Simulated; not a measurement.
What DFT gives for CaHCl

```yaml
crystal:
  lattice:
    - [3.83295, 0.00000, 0.00000]
    - [0.00000, 3.83295, 0.00000]
    - [0.00000, 0.00000, 6.82885]
  atoms:
    - { symbol: Ca, position: [0.00000, 0.50000, 0.14600] }
    - { symbol: Ca, position: [0.50000, 0.00000, 0.85400] }
    - { symbol: H, position: [0.00000, 0.00000, 0.00000] }
    - { symbol: H, position: [0.50000, 0.50000, 0.00000] }
    - { symbol: Cl, position: [0.00000, 0.50000, 0.69500] }
    - { symbol: Cl, position: [0.50000, 0.00000, 0.30500] }
```

Single point with a composed functional ({exchange: pbesol, correlation: pbesol, exx: {coeff: 0.203}}), no spin polarisation. Cutoff 420 eV, PAW datasets, 6×6×4 Γ-centred k mesh, fermi-dirac filling (width 0.1 eV).

(1) Which atom feels the largest force, and which way?

(2) Is the cell too large or too small?

(3) Metal or insulator? Give the gap.

(4) What do density and ELF say about some of the short contacts?

Origin: a database entry at a rescaled volume. Caveats: the exchange threshold is loose for a stress; the SCF threshold is loose for a stress.

Answers

(1) The largest is on Ca1 (and as large on other atoms): 1.22 eV/Å, components (0.00, 0.00, 1.22). It makes 117° with the line to a nearest neighbour, H3 at 2.16 Å.

(2) The pressure is 2.6 GPa (compression positive), so with the atoms held at these fractions the cell would first expand; the forces are large, so a full relaxation may end otherwise. The principal stresses 1.6, 1.6, 4.5 GPa differ, so its shape would change too.

(3) The gap is 5.89 eV, direct at the points sampled.

(4) Ca–H at 2.16 Å: least valence density 0.23 e/Å³ and ELF 0.16 there, a closed-shell (ionic or weak) contact. Cl–H at 2.83 Å: least valence density 0.12 e/Å³ and ELF 0.12 there, a closed-shell (ionic or weak) contact. Cl–Ca at 2.92 Å: least valence density 0.13 e/Å³ and ELF 0.05 there, a closed-shell (ionic or weak) contact. Both are smooth PAW fields, read partly inside the augmentation spheres.

Cost: the run behind this (6 atoms in its input) needed 66 s (wall time) on 2 threads of Intel Xeon Platinum 8375C (Ice Lake), with a peak memory of 2.6 GiB. Command: `dft run input.yaml --threads 2 --pin off --max-ram 5632MiB --backend cpu --events-out ev --progress --plain --runs-dir out`. The host was shared with other jobs. The program was a development build.
